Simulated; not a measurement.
# Ti3InC: the cost of one run

Method: DFT PBE, scalar-relativistic, plane waves, PAW.

15 further runs of the same task are left out: 15 set aside as unsound or not needed.

## 1. The structure to begin with

The structure is cubic, space group Pm-3m (No. 221). Conventional cell: a = 4.246 Å, b = 4.246 Å, c = 4.246 Å, α = 90.00°, β = 90.00°, γ = 90.00°. Ti (site symmetry 4/mmm) is surrounded by 2 C at 2.12 Å. Around In (site symmetry m-3m) lie 12 Ti at 3.00 Å. C (site symmetry m-3m) is surrounded by 6 Ti at 2.12 Å.

Structure file:

```xyz
5
Lattice="4.2462 0.0000 0.0000 0.0000 4.2462 0.0000 0.0000 0.0000 4.2462" Properties=species:S:1:pos:R:3 pbc="T T T"
Ti    2.1231    2.1231    0.0000
Ti    2.1231    0.0000    2.1231
Ti    0.0000    2.1231    2.1231
In    0.0000    0.0000    0.0000
C     2.1231    2.1231    2.1231
```

It goes back to an entry of the Materials Project, which need not be the stable form.

It is the result of an earlier relaxation at this level (volume 15.31 Å³/atom; gap on the mesh: none (metal)).

## 2. Plan of the line

The energy is mapped over volume and the cell's shape.

The axes are (1) volume per atom: 7 values from 14.087 to 16.537 Å³; (2) c/a of the conventional cell: 7 values from 0.923 to 1.083.

Nothing else is relaxed (symmetry fixes all fractional coordinates). Energies count from the relaxed crystal. Points are written as (first, second).

## 3. The run at (14.087 Å³, 0.923)

input.yaml reads:

```yaml
crystal:
  lattice:
    - [4.2415924691, 0.0, 0.0]
    - [0.0, 4.2415924691, 0.0]
    - [0.0, 0.0, 3.914989849]
  atoms:
    - { symbol: Ti, position: [0.5, 0.5, 0.0] }
    - { symbol: Ti, position: [0.5, 0.0, 0.5] }
    - { symbol: Ti, position: [0.0, 0.5, 0.5] }
    - { symbol: In, position: [0.0, 0.0, 0.0] }
    - { symbol: C, position: [0.5, 0.5, 0.5] }
basis:
  ecutwfc: 520.0
kpoints:
  mp_grid: { grid: [10, 10, 10] }
hamiltonian:
  xc: pbe
scf:
  occupations: { method: gaussian, width: 0.15 }
output:
  forces: true
  stress: true
  eigenvalues: true
```

Command:

```bash
$ dft run input.yaml --threads 2 --pin off --max-ram 4096MiB --backend cpu --events-out ev --progress --plain --runs-dir out
```

What time and memory should one allow on 2 threads of Arm Neoverse V1, shared host?

About 10 s, with a peak of 0.57 GiB.
